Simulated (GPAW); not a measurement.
Wanted: an ASE script for a GPAW 26.7.0 run.

```
Task                : single point
Functional          : PBE
Potentials or basis : GPAW PAW data sets (gpaw-data 1.2.1)
Cutoff              : 600 eV
Basis               : pw
k mesh              : 6 × 6 × 6
Occupations         : fermi-dirac, width 0.05 eV
Spin                : no spin polarisation
Maxiter             : 150
```

Crystal: GeSe2.

```
Se Ge
1.0
    -2.96832    2.96832    4.78565
     2.96832   -2.96832    4.78565
     2.96832    2.96832   -4.78565
Se Ge
4 2
Cartesian
  1.4842 1.4127 -1.1964
  1.4127 4.4525 1.1964
  1.5557 -1.4842 5.9821
  1.4842 1.5557 3.5892
  0.0000 0.0000 0.0000
  0.0000 2.9683 2.3928
```

The cell comes from a database or a generator and needn't be the stable form of this composition.

The input as run:

run.py

```python
from ase import Atoms
from ase.dft.bandgap import bandgap
from ase.io import write
from ase.units import Bohr, GPa
from gpaw import GPAW, PW
from gpaw.elf import elf_from_dft_calculation

atoms = Atoms(['Se', 'Se', 'Se', 'Se', 'Ge', 'Ge'],
              cell=[[-2.9683150457, 2.9683150457, 4.7856540259],
                    [2.9683150457, -2.9683150457, 4.7856540259],
                    [2.9683150457, 2.9683150457, -4.7856540259]],
              scaled_positions=[[0.11295678, 0.125, 0.48795678],
                                [0.875, 0.36295678, 0.98795678],
                                [0.375, 0.88704322, 0.01204322],
                                [0.63704322, 0.625, 0.51204322],
                                [0.0, 0.0, 0.0],
                                [0.75, 0.25, 0.5]],
              pbc=True)

calc = GPAW(mode=PW(600),
            xc='PBE',
            kpts={'size': (6, 6, 6), 'gamma': True},
            occupations={'name': 'fermi-dirac', 'width': 0.05},
            nbands=30,
            convergence={'density': 1e-05, 'energy': 1e-05},
            maxiter=150,
            txt='gpaw.txt')
atoms.calc = calc
energy = atoms.get_potential_energy()
forces = atoms.get_forces()
stress = atoms.get_stress()
calc.write('gs.gpw')
write('result.traj', atoms)
print(f'Energy: {energy:.6f} eV')
print('Forces (eV/A):')
print(forces.round(4))
print('Stress (GPa):', (stress / GPa).round(3))
print('Fermi level:', round(calc.get_fermi_level(), 4), 'eV')
print(f'Gap: {bandgap(calc)[0]:.4f} eV, direct: {bandgap(calc, direct=True)[0]:.4f} eV')

# fields on the real-space grid
write('density.cube', atoms, data=calc.get_pseudo_density() * Bohr**3)
write('potential.cube', atoms, data=calc.get_electrostatic_potential())
write('elf.cube', atoms, data=elf_from_dft_calculation(calc).data)
```

Potentials or basis: GPAW PAW data sets (gpaw-data 1.2.1), pw.

Command:

```sh
$ OMP_NUM_THREADS=1 python run.py
```

It gave:

* Pressure: 2.2 GPa
* Largest force: 0.320 eV/Å
* Band gap on the k mesh: 1.67 eV, indirect (least direct gap 1.82 eV)

It took 2.2 min on 1 thread of Intel(R) Xeon(R) Processor @ 2.70GHz (shared host), peak memory 0.35 GiB.
